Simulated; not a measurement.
## Notes on LuAl8Fe4

```
Lu Al Fe
1.0
     0.00000    0.00000    5.07762
     4.39180   -4.39180    2.53881
     4.39180    4.39180   -2.53881
Lu Al Fe
1 8 4
Direct
  0.00000 0.00000 0.00000
  0.50000 0.78070 0.78070
  0.28070 0.21930 0.78070
  0.50000 0.21930 0.21930
  0.71930 0.78070 0.21930
  0.00000 0.34049 0.34049
  0.34049 0.65951 0.34049
  0.00000 0.65951 0.65951
  0.65951 0.34049 0.65951
  0.50000 0.00000 0.50000
  0.50000 0.50000 0.00000
  0.00000 0.00000 0.50000
  0.00000 0.50000 0.00000
```

Method: PBE, no spin polarisation; PAW, plane waves to 420 eV, 8×8×8 Γ-centred mesh, gaussian occupations (width 0.1281 eV), atoms fixed.

(1) Which atom feels the largest force, and which way?

(2) What does the stress say?

(3) What do density and ELF say about some of the short contacts?

(4) Metal or insulator?

(5) What is the formation energy?

Origin: a database entry at a rescaled volume. Caveats: no spin polarisation, so a magnetic state may lie lower.

Answers

(1) The largest is on Al7 (and as large on other atoms): 0.13 eV/Å, components (0.00, -0.13, 0.00). It makes 73° with the line to a nearest neighbour, Fe10 at 2.66 Å.

(2) The pressure is -7.1 GPa (compression positive), so with the atoms held at these fractions the cell would first shrink.

(3) Fe–Fe at 2.54 Å: least valence density 0.34 e/Å³ and ELF 0.34 there. Both are smooth PAW fields, read partly inside the augmentation spheres.

(4) It is a metal, with about 15 states/eV a cell as the mean within 0.25 eV of the Fermi level, mostly Fe d (80 %).

(5) -0.34 eV an atom against the elements' usual phases (free molecules for gases, crystals otherwise, with no correction for O₂ or N₂), so it is bound against them; other compounds may still compete. Relaxing would lower it.

Run time: the run behind this (13 atoms in its input) took 3.7 min on one thread (processor not recorded). The command was `dft run input.yaml --threads 1 --pin off --max-ram 2560MiB --backend cpu --events-out ev --progress --plain --runs-dir out`. The program was a development build.
